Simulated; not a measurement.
CdTe: stiffness from a series of strains

```xyz
4
Lattice="4.6333 0.0000 0.0000 -2.3166 4.0125 0.0000 0.0000 0.0000 7.6024" Properties=species:S:1:pos:R:3 pbc="T T T"
Cd    0.0000    2.6750    0.0028
Cd    2.3166    1.3375    3.8040
Te    0.0000    2.6750    2.8481
Te    2.3166    1.3375    6.6494
```

Atoms are numbered in the order listed.

The cell is the one relaxed in the Materials Project (mp-12779), not relaxed further here; entries there can be hypothetical.

No spin–orbit coupling, which matters for the heavy atoms here.

These are results of DFT, PBE, all-electron LAPW, scalar-relativistic, not measurements.

Numerical set-up: a Γ-centred 8×8×4 k mesh, Fermi–Dirac smearing of 0.01 eV, basis error target 0.5 meV/atom, no spin polarisation.

The strain is applied along the Cartesian axes of the cell as listed (the other components stay zero). Fractional coordinates are held (clamped ions).

σ is the change of stress from the unstrained cell, whose pressure is 0.98 GPa (positive in compression); in σ tension is positive, so slopes are stress–strain coefficients at that pressure.

Only quantities that a quadratic follows smoothly over the whole series are listed; rougher ones are left out.

```
εxx = εyy  σzz (GPa)  σxx (GPa)
  -0.0300      -1.12      -3.70
  -0.0200      -0.71      -2.31
  -0.0100      -0.34      -1.09
   0.0000       0.00       0.00
   0.0200       0.59       1.80
   0.0300       0.85       2.54
```

(1) Fit the series and read off the stiffness at zero strain.

(2) One run, at εxx = εyy = 0.0100, is withheld. Predict its row.

## Answers

(1) Least-squares fits y = p0 + p1 x + p2 x² to the rows give σzz (GPa): p1 = 32.7, p2 = -150; σxx (GPa): p1 = 104, p2 = -650. So C13 + C23 = 33 GPa and C11 + C12 = 104 GPa, for these axes.

(2) The fits give 0.31, 0.98; the run gave 0.31, 0.96.

Timing: 7 timed runs behind this (inputs of 4 atoms) took 67 s to 3.1 min of wall time each (median 2.4 min), on one thread of Arm Neoverse V1 or Intel Xeon 6975P-C (Granite Rapids), where recorded. Some hosts were shared, and the program was a development build.
